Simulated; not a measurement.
**Notes on LuBi₂IO₄**

```
Bi I O Lu
1.0
     3.85041    0.00000    0.00000
     0.00000    3.85041    0.00000
     0.00000    0.00000    9.49252
Bi I O Lu
2 1 4 1
Direct
  0.50000 0.50000 0.74280
  0.50000 0.50000 0.25720
  0.00000 0.00000 0.50000
  0.50000 0.00000 0.86000
  0.00000 0.50000 0.86000
  0.50000 0.00000 0.14000
  0.00000 0.50000 0.14000
  0.00000 0.00000 0.00000
```

Method: PBE, collinear spin; PAW, plane waves to 420 eV, 6×6×3 Γ-centred mesh, fermi-dirac occupations (width 0.1 eV), atoms fixed.

The state carries no moments; the state need not be the lowest.

**Stress.** The pressure is 5.7 GPa (compression positive), so with the atoms held at these fractions the cell would first expand.
**Forces.** The largest is on Bi1 (and as large on other atoms): 0.46 eV/Å, components (0.00, 0.00, -0.46). It makes 120° with the line to a nearest neighbour, O4 at 2.22 Å.
**Formation energy.** -1.85 eV an atom against the elements' usual phases (free molecules for gases, crystals otherwise, with no correction for O₂ or N₂), so it is bound against them; other compounds may still compete. Relaxing would lower it.
**Charges.** Bader charges in e: Lu +2.20, Bi +1.73, I -0.60, O -1.27. In the mean Lu gives up most and O takes most.
**Electronic structure.** The gap is 1.61 eV, indirect or between spins (the least direct gap found is 1.99 eV).
**Contacts.** Bi–O at 2.22 Å: least valence density 0.56 e/Å³ and ELF 0.25 there. O–Lu at 2.34 Å: least valence density 0.37 e/Å³ and ELF 0.14 there. I–Bi at 3.57 Å: least valence density 0.11 e/Å³ and ELF 0.15 there, a closed-shell (ionic or weak) contact. These are pseudo-fields; inside the PAW spheres they differ from the all-electron ones.
**Band edges.** Within 0.7 eV of the edges, the states project mainly on I p (43 %) and O p (42 %) below the gap and on Bi p (71 %) above it.

Origin: a database entry at a rescaled volume. Caveats: the input typed no starting moments; no spin-orbit coupling, which can shift this gap by tenths of an eV.

The run behind this (8 atoms in its input) took 84 s on one thread (processor not recorded). The program was a development build.
